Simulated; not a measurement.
The system is HfCuSi2.

```
Hf Cu Si
1.0
     3.66138    0.00000    0.00000
     0.00000    3.66138    0.00000
     0.00000    0.00000    8.96353
Hf Cu Si
2 2 4
Cartesian
  1.8307 0.0000 6.5805
  0.0000 1.8307 2.3830
  1.8307 1.8307 0.0000
  0.0000 0.0000 0.0000
  0.0000 1.8307 7.4381
  1.8307 0.0000 1.5254
  0.0000 0.0000 4.4818
  1.8307 1.8307 4.4818
```

The cell comes from a database or a generator and needn't be the stable form of this composition.

Base run:

| Property | Result |
| --- | --- |
| Program | unnamed code |
| Functional | LDA |
| Potentials or basis | all-electron LAPW, scalar-relativistic |
| Cutoff | 265 eV (chosen from the basis error) |
| Basis error allowed | 0.002 eV/atom |
| k mesh | 7 × 7 × 3 |
| Occupations | fermi-dirac, width 0.05 eV |
| Spin | no spin polarisation |

Its results: pressure -5.5 GPa; largest force 0.069 eV/Å.

Question: The run is repeated on the same cell with these changes: functional from LDA to PBEsol. What comes out?

Answer: Pressure -1.8 GPa; largest force 0.210 eV/Å.

PBEsol binds less tightly than LDA, so the same cell stands under more pressure.

Wall-clock times with 8 atoms in the input: PBEsol band structure, 2.3 min; LDA band structure, 2.4 min. They ran on 4 threads of AMD EPYC 7571. Each time covers all that its run computed. The hosts were shared, so the times are rough. The program was a development build.
